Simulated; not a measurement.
# GaAs (Imm2): further runs

Aim: see how the results for GaAs move with the level of theory and the settings. Levels: PBE, LDA. Tasks: phonons, elastic constants.

Program: an electronic-structure code. These are calculated values, not measurements. Logs are shortened: lines on timing, memory, paths and dates and some standing lists are left out, and cuts for length are marked.

## Step 1: Starting point

It takes space group Imm2 (No. 44, orthorhombic). Conventional cell: a = 4.956 Å, b = 5.263 Å, c = 2.970 Å, α = 90.00°, β = 90.00°, γ = 90.00°. As (site symmetry mm2) is surrounded by 4 Ga at 2.67 to 2.69 Å and 2 As at 2.97 Å. Ga (site symmetry mm2) is surrounded by 4 As at 2.67 to 2.69 Å and 2 Ga at 2.97 Å.

Measurements of this composition are mostly on another form, of space group No. 216.

## Step 2: Phonons, PBE

File input.yaml:

```yaml
crystal:
  lattice:
    - [-2.47805, 2.631704, 1.484833]
    - [2.47805, -2.631704, 1.484833]
    - [2.47805, 2.631704, -1.484833]
  atoms:
    - { symbol: As, position: [0.952416, 0.952416, 0.0] }
    - { symbol: Ga, position: [0.602063, 0.102063, 0.5] }
hamiltonian:
  xc: pbe
  pseudopotentials: { kind: paw }
kpoints:
  mp_grid: { grid: [7, 7, 7] }
scf:
  occupations: { method: fermi_dirac, width: 0.05 }
phonons:
  method: dfpt
```

Potentials or basis: built-in PAW.

The run is started by

```sh
> dft run input.yaml --threads 2 --pin off --max-ram 5632MiB --backend cpu --events-out ev --progress --plain --runs-dir out
```

The log of the run:

```text
Warning: RAYON_NUM_THREADS=2 ignored (pool sized by the plan → 2); use --threads N
zone centre: on kpoints.mp_grid the ground state, and the responses unless they are solved on pairs of k-points, stand on 64 of the mesh's 343 k-points, reduced under 4 symmetry operations, with k and −k counted as one. Each operation leaves every solved displacement unchanged or reverses it
Engine: dft, aarch64-unknown-linux-gnu
Pseudopotentials: kind: paw
Pseudopotential: As, paw, valence charge 15, recommended cutoff 420 eV (normal), As.paw
Pseudopotential: Ga, paw, valence charge 13, recommended cutoff 420 eV (normal), Ga.paw
Functional definition: PBE
  parameter kappa = 0.804
  parameter beta = 0.06672455060314922
  exchange = pbe_x(kappa = kappa, mu = beta*pi^2/3)
  correlation = pbe_c(beta = beta)
Crystal: 2 atoms, lattice volume = 38.733 Å³
Basis set: ecut = 420 eV, 777 PW (Γ), exchange–correlation on 54×54×54 points (8 copies of the dense FFT grid, shifted against one another)
Bands: 18, of which v1, the nominal top of the filled ones, is band 14 counted from 1 (13 counted from 0)
Symmetry: 4 space group operations
k-points: 64 of 343 (time reversal used)
Non-local potential: As, projectors of the file, l = 0: 2, l = 1: 2, l = 2: 3, l = 3: 1
Non-local potential: Ga, projectors of the file, l = 0: 2, l = 1: 2, l = 2: 3, l = 3: 1
PAW form: soft (Blöchl's): semilocal exchange-correlation on the pseudo side does not see the compensation charge
PAW one-centre angular grid: As, 590 points (default); XC on 64 Gauss nodes
PAW one-centre angular grid: Ga, 590 points (default); XC on 64 Gauss nodes
Initial density: superposition of atomic densities (neutral atoms: chi_scale 0, normalization atom), corrected by the library's trained network
Initial wavefunctions: pseudopotential atomic-orbital guess
Functional: x = pbe(κ = 0.804, μ = 0.2195149727645171), c = pbe(β = 0.06672455060314922)
SCF iter   1: F=—  HF=-8639.191442 eV  |F-HF|=—  |Δ(HF+E_count)|=         —  Δρ=2.05e-3  dr2=2.17e-3  ethr=1.77e-3  ⟨swp⟩=5.5  Hψ=5339  notcnv=0
preconditioner: auto → Kerker (q_TF=auto, 2.585 Å⁻¹)  [metal: Δε(μ)=0.109 eV  Ē_g=15.137 eV  σ=0.050 eV  W_gap=0.43  n_scr=16 (ndim 8)  ℏωp=25.3 eV  f_vac=0.000  D(μ)=0.38/eV (n_scr^D=0)]
SCF iter   2: F=—  HF=-8639.190719 eV  |F-HF|=—  |Δ(HF+E_count)|=   7.23e-4  Δρ=1.34e-3  dr2=8.48e-4  ethr=7.75e-6  ⟨swp⟩=1.4  Hψ=1725  notcnv=0
SCF iter   3: F=—  HF=-8639.190629 eV  |F-HF|=—  |Δ(HF+E_count)|=   8.96e-5  Δρ=5.17e-4  dr2=8.38e-5  ethr=3.03e-6  ⟨swp⟩=2.0  Hψ=1716  notcnv=0
SCF iter   4: F=—  HF=-8639.190557 eV  |F-HF|=—  |Δ(HF+E_count)|=   7.24e-5  Δρ=1.91e-4  dr2=7.75e-6  ethr=2.99e-7  ⟨swp⟩=2.0  Hψ=1736  notcnv=0
SCF iter   5: F=—  HF=-8639.190551 eV  |F-HF|=—  |Δ(HF+E_count)|=   5.92e-6  Δρ=4.15e-5  dr2=7.41e-7  ethr=2.77e-8  ⟨swp⟩=2.0  Hψ=1683  notcnv=0
SCF iter   6: F=—  HF=-8639.190553 eV  |F-HF|=—  |Δ(HF+E_count)|=   1.81e-6  Δρ=1.25e-5  dr2=6.38e-8  ethr=2.65e-9  ⟨swp⟩=2.0  Hψ=1727  notcnv=0
SCF iter   7: F=—  HF=-8639.190553 eV  |F-HF|=—  |Δ(HF+E_count)|=   2.24e-8  Δρ=1.13e-5  dr2=2.54e-8  ethr=2.28e-10  ⟨swp⟩=2.0  Hψ=2048  notcnv=0
SCF iter   8: F=—  HF=-8639.190553 eV  |F-HF|=—  |Δ(HF+E_count)|=   2.21e-8  Δρ=1.78e-6  dr2=9.65e-10  ethr=9.06e-11  ⟨swp⟩=2.0  Hψ=2032  notcnv=0
SCF iter   9: F=—  HF=-8639.190553 eV  |F-HF|=—  |Δ(HF+E_count)|=  2.53e-10  Δρ=5.63e-7  dr2=5.74e-11  ethr=3.45e-12  ⟨swp⟩=2.0  Hψ=2047  notcnv=0
SCF iter  10: F=-8639.190553 eV  HF=-8639.190553 eV  |F-HF|=1.82e-12  |Δ(HF+E_count)|=  3.64e-12  Δρ=7.56e-8  dr2=2.06e-12  ethr=1.00e-12  ⟨swp⟩=5.4  Hψ=5091  notcnv=0
SCF 1 converged in 10 iterations: F = -8639.190553 eV  dr2 = 2.06e-12
DFPT response loops at Γ: preconditioner auto → Kerker (q_TF=auto, 2.585 Å⁻¹) (partly filled bands, converged f_vac=0.000); β = 1.00, the filter's whole step (`scf.mixing.beta` (0.50) is not read by the response loops under this deck's `scf.mixing.preconditioner`; to damp them name `kerker` or `kerker_dos`, under which they read `scf.mixing.beta`, and type it under 1.00, their step now; both keys bind the ground state too); Broyden in place of MSR1
SCF converged after 10 iterations
Free energy (F): -8639.190553 eV
Harris-Foulkes:  -8639.190553 eV  (|F-HF|=1.82e-12)
Internal energy: -8639.187419 eV  (E = F + TS)
E sigma→0 (E₀):  -8639.188986 eV
Entropy (-TS):   -0.003134 eV (-1.567 meV/atom)
Fermi energy:    10.618665 eV
--- Per-component energies (eV) ---
  E_band       = -252.980682
  E_kinetic    = 217.232236
  E_local      = -3344.594475  (includes V_loc(G=0)·N_el)
  E_nonlocal   = -247.448417
  E_hartree    = 1717.179909
  E_xc         = -148.384163
  E_vxc        = -137.185435  (∫ρ·V_xc dr)
  E_paw        = -3821.688866  (= ΣΔE_a)
  E_vpaw       = -175.344265  (= ΣTr[D̂ρ^β])
  E_aug_tail   = -0.000102  (compensation charges beyond the density's cutoff)
  E_ewald      = -3011.483541
  E_smearing   = -0.003134  (= −TS)
  E_closure    = -0.000000  (closes the sum)
  Σ components = -8639.190553   (vs F -8639.190553, Δ=0.00e0)
--- Band table (eV; the first three rows and the last of 64) ---
  k-point 0: bands = ["-25.2330", "-25.1969", "-25.1816", "-25.1381", "-25.1359", "-4.3948", "-4.2476", "-4.2379", "-4.2088", "-4.1873", "-2.8282", "7.5790", "8.3026", "8.6660", "14.5960", "14.8359", "18.2410", "19.2108"]
  k-point 1: bands = ["-25.2330", "-25.1969", "-25.1815", "-25.1382", "-25.1355", "-4.3898", "-4.2447", "-4.2428", "-4.2087", "-4.1862", "-2.6427", "5.7290", "8.7164", "9.9368", "14.6693", "15.5083", "16.9685", "18.2423"]
  k-point 2: bands = ["-25.2329", "-25.1967", "-25.1813", "-25.1384", "-25.1348", "-4.3813", "-4.2585", "-4.2333", "-4.2095", "-4.1826", "-2.1223", "3.6666", "9.3148", "11.2729", "14.1290", "15.0733", "16.1400", "18.7425"]
  k-point 63: bands = ["-25.2329", "-25.1962", "-25.1808", "-25.1396", "-25.1324", "-4.4166", "-4.3760", "-4.1986", "-4.1904", "-4.1753", "-0.2635", "3.8685", "5.0711", "6.5700", "13.4753", "16.9249", "20.8478", "20.9337"]
--- Phonons (Γ-DFPT): 6 representative perturbations + reference, on 64 of 343 k-points (Σ response iterations 19) ---
  k mesh reduced under 4 symmetry operations, with k and −k counted as one. Each operation leaves every solved displacement unchanged or reverses it
  ASR residual: 4.765e-5 → 0.000e0 eV/Å²; symmetrization residual: 1.718e-5 eV/Å²
  ASR residual per site (eV/Å²): 4.18e-5 4.77e-5
  Γ frequencies (cm⁻¹): 0.00 0.00 0.00 68.28 147.98 162.97
  non-analytic LO–TO correction: not included (Born effective charges unavailable; polar crystals: no LO–TO splitting at Γ)
```

Run time: 21 s. Hardware: 2 threads of Arm Neoverse V1, shared host; peak memory 0.47 GiB.

What came out:

| Item | Value |
| --- | --- |
| Free energy | -8639.1906 eV |
| Band gap on the k mesh | none (metal or under the smearing width) |
| Highest phonon frequency at Γ | 163 cm⁻¹ |

Levels at points of the mesh, in eV from the Fermi level:
```tsv
k point	band 11	band 12	band 13	band 14	band 15	band 16	band 17	band 18
(0.00, 0.00, 0.00)	-13.45	-3.04	-2.32	-1.95	3.98	4.22	7.62	8.59
```

Phonon frequencies in cm⁻¹ (negative: imaginary):
| q point | frequencies |
| --- | --- |
| (0.000, 0.000, 0.000) | 0 0 0 68 148 163 |

## Step 3: Phonons, LDA

input.yaml: that of step 2 with these lines changed.

```diff
@@ -9,3 +9,3 @@
 hamiltonian:
-  xc: pbe
+  xc: lda
   pseudopotentials: { kind: paw }
```

Potentials or basis: built-in PAW.

The run is started by

```sh
> dft run input.yaml --threads 2 --pin off --max-ram 5632MiB --backend cpu --events-out ev --progress --plain --runs-dir out
```

The log of the run:

```text
Warning: RAYON_NUM_THREADS=2 ignored (pool sized by the plan → 2); use --threads N
zone centre: on kpoints.mp_grid the ground state, and the responses unless they are solved on pairs of k-points, stand on 64 of the mesh's 343 k-points, reduced under 4 symmetry operations, with k and −k counted as one. Each operation leaves every solved displacement unchanged or reverses it
[... 4 set-up lines as earlier in the session ...]
Functional definition: SPW92
  exchange = slater_x
  correlation = pw_c
Crystal: 2 atoms, lattice volume = 38.733 Å³
Basis set: ecut = 420 eV, 777 PW (Γ), exchange–correlation on 54×54×54 points (8 copies of the dense FFT grid, shifted against one another)
Bands: 18, of which v1, the nominal top of the filled ones, is band 14 counted from 1 (13 counted from 0)
[... 1 set-up line as earlier in the session ...]
k-points: 64 of 343 (time reversal used)
[... 3 set-up lines as earlier in the session ...]
PAW frozen core: As, regenerated for the run's functional, and the local potential with it (the file was generated under x = pbe(κ = 0.804, μ = 0.2195149727645171), c = pbe(β = 0.06672455060314922))
PAW frozen core: Ga, regenerated for the run's functional, and the local potential with it (the file was generated under x = pbe(κ = 0.804, μ = 0.2195149727645171), c = pbe(β = 0.06672455060314922))
[... 4 set-up lines as earlier in the session ...]
Functional: x = slater, c = lda
SCF iter   1: F=—  HF=-8480.676754 eV  |F-HF|=—  |Δ(HF+E_count)|=         —  Δρ=6.68e-3  dr2=9.43e-3  ethr=1.77e-3  ⟨swp⟩=5.5  Hψ=5303  notcnv=0
preconditioner: auto → Kerker (q_TF=auto, 2.585 Å⁻¹)  [metal: Δε(μ)=0.041 eV  Ē_g=15.139 eV  σ=0.050 eV  W_gap=0.20  n_scr=16 (ndim 8)  ℏωp=25.3 eV  f_vac=0.000  D(μ)=0.37/eV (n_scr^D=0)]
SCF iter   2: F=—  HF=-8480.673860 eV  |F-HF|=—  |Δ(HF+E_count)|=   2.89e-3  Δρ=3.68e-3  dr2=3.74e-3  ethr=3.37e-5  ⟨swp⟩=1.8  Hψ=2215  notcnv=0
SCF iter   3: F=—  HF=-8480.672834 eV  |F-HF|=—  |Δ(HF+E_count)|=   1.03e-3  Δρ=9.03e-4  dr2=2.72e-4  ethr=1.34e-5  ⟨swp⟩=2.1  Hψ=1362  notcnv=0
SCF iter   4: F=—  HF=-8480.672647 eV  |F-HF|=—  |Δ(HF+E_count)|=   1.86e-4  Δρ=4.11e-4  dr2=5.71e-5  ethr=9.70e-7  ⟨swp⟩=2.0  Hψ=1825  notcnv=0
SCF iter   5: F=—  HF=-8480.672629 eV  |F-HF|=—  |Δ(HF+E_count)|=   1.83e-5  Δρ=9.88e-5  dr2=3.93e-6  ethr=2.04e-7  ⟨swp⟩=2.0  Hψ=1723  notcnv=0
SCF iter   6: F=—  HF=-8480.672624 eV  |F-HF|=—  |Δ(HF+E_count)|=   5.19e-6  Δρ=4.68e-5  dr2=4.90e-7  ethr=1.40e-8  ⟨swp⟩=2.0  Hψ=2047  notcnv=0
SCF iter   7: F=—  HF=-8480.672622 eV  |F-HF|=—  |Δ(HF+E_count)|=   1.99e-6  Δρ=1.94e-5  dr2=9.53e-8  ethr=1.75e-9  ⟨swp⟩=2.0  Hψ=1962  notcnv=0
SCF iter   8: F=—  HF=-8480.672622 eV  |F-HF|=—  |Δ(HF+E_count)|=   7.36e-8  Δρ=4.92e-6  dr2=6.27e-9  ethr=3.40e-10  ⟨swp⟩=2.0  Hψ=2045  notcnv=0
SCF iter   9: F=—  HF=-8480.672622 eV  |F-HF|=—  |Δ(HF+E_count)|=  1.26e-10  Δρ=9.84e-7  dr2=2.71e-10  ethr=2.24e-11  ⟨swp⟩=2.2  Hψ=2059  notcnv=0
SCF iter  10: F=-8480.672622 eV  HF=-8480.672622 eV  |F-HF|=3.64e-12  |Δ(HF+E_count)|=  8.73e-11  Δρ=1.09e-7  dr2=5.33e-12  ethr=1.00e-12  ⟨swp⟩=4.2  Hψ=5975  notcnv=0
SCF 1 converged in 10 iterations: F = -8480.672622 eV  dr2 = 5.33e-12
DFPT response loops at Γ: preconditioner auto → Kerker (q_TF=auto, 2.585 Å⁻¹) (partly filled bands, converged f_vac=0.000); β = 1.00, the filter's whole step (`scf.mixing.beta` (0.50) is not read by the response loops under this deck's `scf.mixing.preconditioner`; to damp them name `kerker` or `kerker_dos`, under which they read `scf.mixing.beta`, and type it under 1.00, their step now; both keys bind the ground state too); Broyden in place of MSR1
SCF converged after 10 iterations
Free energy (F): -8480.672622 eV
Harris-Foulkes:  -8480.672622 eV  (|F-HF|=3.64e-12)
Internal energy: -8480.669539 eV  (E = F + TS)
E sigma→0 (E₀):  -8480.671081 eV
Entropy (-TS):   -0.003082 eV (-1.541 meV/atom)
Fermi energy:    10.242302 eV
--- Per-component energies (eV) ---
  E_band       = -264.152787
  E_kinetic    = 218.227412
  E_local      = -3356.702923  (includes V_loc(G=0)·N_el)
  E_nonlocal   = -240.571532
  E_hartree    = 1717.878033
  E_xc         = -147.998057
  E_vxc        = -138.288866  (∫ρ·V_xc dr)
  E_paw        = -3663.822530  (= ΣΔE_a)
  E_vpaw       = -182.572806  (= ΣTr[D̂ρ^β])
  E_aug_tail   = -0.000112  (compensation charges beyond the density's cutoff)
  E_ewald      = -3011.483541
  E_core_change = 3.803710  (= ΣΔE_core)
  E_smearing   = -0.003082  (= −TS)
  E_closure    = -0.000000  (closes the sum)
  Σ components = -8480.672622   (vs F -8480.672622, Δ=0.00e0)
--- Band table (eV; the first three rows and the last of 64) ---
  k-point 0: bands = ["-25.6559", "-25.6205", "-25.6057", "-25.5661", "-25.5632", "-4.8029", "-4.6581", "-4.6493", "-4.6176", "-4.5961", "-3.1805", "7.1110", "7.9837", "8.3460", "14.3220", "14.4385", "17.8183", "18.7605"]
  k-point 1: bands = ["-25.6559", "-25.6204", "-25.6056", "-25.5662", "-25.5629", "-4.7981", "-4.6558", "-4.6534", "-4.6174", "-4.5949", "-2.9956", "5.3373", "8.3964", "9.5477", "14.2761", "15.2188", "16.5895", "17.8136"]
  k-point 2: bands = ["-25.6559", "-25.6203", "-25.6054", "-25.5664", "-25.5621", "-4.7899", "-4.6696", "-4.6438", "-4.6182", "-4.5913", "-2.4776", "3.2961", "8.9960", "10.8771", "13.7505", "14.6992", "15.7434", "18.4253"]
  k-point 63: bands = ["-25.6559", "-25.6197", "-25.6048", "-25.5676", "-25.5598", "-4.8249", "-4.7845", "-4.6075", "-4.6012", "-4.5841", "-0.6410", "3.4949", "4.7654", "6.2193", "13.1039", "16.5917", "20.3677", "20.4810"]
--- Phonons (Γ-DFPT): 6 representative perturbations + reference, on 64 of 343 k-points (Σ response iterations 19) ---
  k mesh reduced under 4 symmetry operations, with k and −k counted as one. Each operation leaves every solved displacement unchanged or reverses it
  ASR residual: 7.497e-5 → 0.000e0 eV/Å²; symmetrization residual: 1.519e-5 eV/Å²
  ASR residual per site (eV/Å²): 7.50e-5 5.39e-5
  Γ frequencies (cm⁻¹): 0.00 0.00 0.00 67.08 133.13 148.64
  non-analytic LO–TO correction: not included (Born effective charges unavailable; polar crystals: no LO–TO splitting at Γ)
```

Wall time 21 s (2 threads of Arm Neoverse V1, shared host); peak memory 0.46 GiB.

Results:

* Free energy: -8480.6726 eV
* Band gap on the k mesh: none (metal or under the smearing width)
* Highest phonon frequency at Γ: 149 cm⁻¹

Levels at points of the mesh, in eV from the Fermi level:
```tsv
k point	band 11	band 12	band 13	band 14	band 15	band 16	band 17	band 18
(0.00, 0.00, 0.00)	-13.42	-3.13	-2.26	-1.90	4.08	4.20	7.58	8.52
```

Phonon frequencies in cm⁻¹ (negative: imaginary):
```
              q point       frequencies
(0.000, 0.000, 0.000)  0 0 0 67 133 149
```

Caveat: the PAW data sets come from PBE, with cores solved anew for the run's functional, which leaves a small shift of forces and pressure.

## Step 4: Elastic constants, LDA

input.yaml: that of step 3 with these lines changed.

```diff
@@ -15,3 +15,7 @@
   occupations: { method: fermi_dirac, width: 0.05 }
-phonons:
-  method: dfpt
+output:
+  forces: true
+  stress: true
+elastic:
+  mode: relaxed_ion
+  stencil: two_point
```

Potentials or basis: built-in PAW.

The run is started by

```sh
> dft run input.yaml --threads 2 --pin off --max-ram 5632MiB --backend cpu --events-out ev --progress --plain --runs-dir out
```

The log of the run:

```text
Warning: RAYON_NUM_THREADS=2 ignored (pool sized by the plan → 2); use --threads N
[... 7 set-up lines as earlier in the session ...]
Crystal: 2 atoms, lattice volume = 38.733 Å³
Basis set: ecut = 420 eV, 777 PW (Γ)
Bands: 18, of which v1, the nominal top of the filled ones, is band 14 counted from 1 (13 counted from 0)
[... 1 set-up line as earlier in the session ...]
Space group: Imm2 (ITA 44), of the structure as read, at distance tolerance 3.4e-5 Å
k-points: 64 of 343 (time reversal used)
[... 7 set-up lines as earlier in the session ...]
[... 533 lines left out ...]
  mechanically stable: yes (min eigenvalue of sym C = 30.43 GPa)
  the stresses are not corrected for the forces that the relaxations left standing (`elastic.f_tol`)
  strain η (Voigt 11):  stress-route row diagonal C_11 = 115.25 GPa, energy-path curvature d²(F+E_count+ΔE)/dδ²/Ω₀ = 115.31 GPa
         δ    σ_11 (GPa)             F (eV)   n_scf  n_hpsi   n_pw
    -2.000e-3       2.6380       -8480.6745556       2   10384    777   relax 2 steps, max|allowed force component| 3.88e-5 eV/Å
     2.000e-3       3.0990       -8480.6717805       2   10394    777   relax 3 steps, max|allowed force component| 6.07e-7 eV/Å
  strain η (Voigt 22):  stress-route row diagonal C_22 = 142.58 GPa, energy-path curvature d²(F+E_count+ΔE)/dδ²/Ω₀ = 142.53 GPa
         δ    σ_22 (GPa)             F (eV)   n_scf  n_hpsi   n_pw
    -2.000e-3       4.1970       -8480.6753249       2   10371    767   relax 2 steps, max|allowed force component| 1.37e-5 eV/Å
     2.000e-3       4.7673       -8480.6709885       2   10345    777   relax 2 steps, max|allowed force component| 2.05e-5 eV/Å
  strain η (Voigt 33):  stress-route row diagonal C_33 = 56.36 GPa, energy-path curvature d²(F+E_count+ΔE)/dδ²/Ω₀ = 56.31 GPa
         δ    σ_33 (GPa)             F (eV)   n_scf  n_hpsi   n_pw
    -2.000e-3       8.8960       -8480.6775547       2   10436    773   relax 2 steps, max|allowed force component| 1.05e-5 eV/Å
     2.000e-3       9.1215       -8480.6688389       2   10552    777   relax 2 steps, max|allowed force component| 2.19e-5 eV/Å
  strain η (Voigt 23):  stress-route row diagonal C_44 = 47.82 GPa, energy-path curvature d²(F+E_count+ΔE)/dδ²/Ω₀ = 44.27 GPa
         δ    σ_23 (GPa)             F (eV)   n_scf  n_hpsi   n_pw
    -2.000e-3      -0.0956       -8480.6732026       2   16370    775   relax 3 steps, max|allowed force component| 1.86e-7 eV/Å
     2.000e-3       0.0956       -8480.6732026       2   16369    775   relax 3 steps, max|allowed force component| 1.17e-6 eV/Å
  strain η (Voigt 13):  stress-route row diagonal C_55 = 30.43 GPa, energy-path curvature d²(F+E_count+ΔE)/dδ²/Ω₀ = 27.33 GPa
         δ    σ_13 (GPa)             F (eV)   n_scf  n_hpsi   n_pw
    -2.000e-3      -0.0609       -8480.6732107       2   16367    777   relax 3 steps, max|allowed force component| 6.48e-6 eV/Å
     2.000e-3       0.0609       -8480.6732107       2   16320    777   relax 3 steps, max|allowed force component| 6.48e-6 eV/Å
  strain η (Voigt 12):  stress-route row diagonal C_66 = 72.10 GPa, energy-path curvature d²(F+E_count+ΔE)/dδ²/Ω₀ = 70.07 GPa
         δ    σ_12 (GPa)             F (eV)   n_scf  n_hpsi   n_pw
    -2.000e-3      -0.1442       -8480.6731902       2   16202    773   relax 1 steps, max|allowed force component| 4.18e-6 eV/Å
     2.000e-3       0.1442       -8480.6731902       2   16157    773   relax 1 steps, max|allowed force component| 4.18e-6 eV/Å
```

elastic.tsv:

```text
[... 17 lines left out ...]
6	-2.5243548967e-29	1.0277378800e-44	-5.6797985176e-29	-3.0856799556e-29	-2.3134722751e-15	7.2103831916e1	-2.2234667357e-15	-2.2234667357e-15	-2.2234667357e-15	-3.0856799556e-29	-2.3134722751e-15	7.2103831916e1	7.7037197775e-34	1.4125121867e-33	7.5368222051e-32	9.7837241175e-32	9.8215915038e-19	-5.2964900508e-3
```

Run time: 2.5 min. Hardware: 2 threads of Arm Neoverse V1, shared host; peak memory 0.41 GiB.

What came out:

```yaml
Free_energy: -8480.6732 eV
Pressure: -5.5 GPa
Band_gap_on_the_k_mesh: none (metal or under the smearing width)
Voigt_bulk_modulus: 57 GPa
```

Stress tensor (GPa, compression positive):
```
-2.87  0.00  0.00
 0.00 -4.48  0.00
 0.00  0.00 -9.01
```

Elastic tensor in Voigt notation (GPa, in the Cartesian axes of the cell as first typed):
```
115  39  44   0   0   0
 38 143  21   0   0   0
 38  16  56   0   0   0
  0   0   0  48   0   0
  0   0   0   0  30   0
  0   0   0   0   0  72
```

Caveat: the cell is more than 3 GPa from zero pressure, which shifts response properties; elastic constants of metals need much finer meshes, so these are rough; the PAW data sets come from PBE, with cores solved anew for the run's functional, which leaves a small shift of forces and pressure.

## Step 5: The runs side by side

| task | level | atoms under strain | gap on the mesh (eV) |
| --- | --- | --- | --- |
| phonons | PBE | - | none |
| phonons | LDA | - | none |
| elastic constants | LDA | relaxed | none |

Alike in all rows: potentials or basis built-in PAW; no spin polarisation; cell as given; k mesh 7 × 7 × 7; cutoff (eV) 420; smearing fermi-dirac 0.05 eV.

Every run on the cell as given and a fine mesh finds a metal.

Caveats: the PAW data sets come from PBE, with cores solved anew for the run's functional, which leaves a small shift of forces and pressure (some runs); the cell is more than 3 GPa from zero pressure, which shifts response properties (some runs); elastic constants of metals need much finer meshes, so these are rough (some runs).

Total energies depend on the potentials used, so only differences within one code and one set of settings carry meaning.
